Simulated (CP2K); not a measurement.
Crystal: HfOs.

```
Os Hf
1.0
     3.23900    0.00000    0.00000
     0.00000    3.23900    0.00000
     0.00000    0.00000    3.23900
Os Hf
1 1
Direct
  0.50000 0.50000 0.50000
  0.00000 0.00000 0.00000
```

- Program: CP2K 2026.2
- Task: single point
- Functional: PBE
- Potentials or basis: POTENTIAL_UZH Os GTH-PBE-q16, Hf GTH-PBE-q12; TZVP-MOLOPT-PBE-GTH basis
- Density cutoff: 6123 eV
- k mesh: 8 × 8 × 8
- Occupations: fermi-dirac, width 0.05 eV
- Spin: no spin polarisation

On this cell: pressure 2.7 GPa; largest force zero by symmetry; band gap on the k mesh none (metal or under the smearing width).

The same run follows on a disturbed copy (atoms moved at random, drawn with an rms of 0.05 Å):

```
CELL_PARAMETERS angstrom
3.23900 0.00000 0.00000
0.00000 3.23900 0.00000
0.00000 0.00000 3.23900
ATOMIC_POSITIONS crystal
Os 0.50224 0.49180 0.49271
Hf 0.99492 0.99331 0.99091
```

What does the disturbed cell give?

The energy (extrapolated to zero smearing) moves by +1.2 meV/atom; pressure 2.7 GPa; largest force 0.213 eV/Å; band gap on the k mesh none (metal or under the smearing width).

Forces on the atoms (eV/Å):
```
Os  -0.202  0.042 -0.049
Hf   0.202 -0.037  0.047
```

Caveats: the basis of atomic orbitals isn't converged, which shifts pressures, moduli and gaps.

Time and hardware: of two timed runs behind this (PBE single point; inputs of 2 atoms), the shorter took 1.7 min of wall time and the longer 2.3 min, on one thread of Intel Xeon Platinum 8259CL (Skylake/Cascade Lake). Launch command: `OMP_NUM_THREADS=1 cp2k.psmp -i hfos_scf.inp -o hfos_scf.out`. The hosts were shared, so the times are rough.
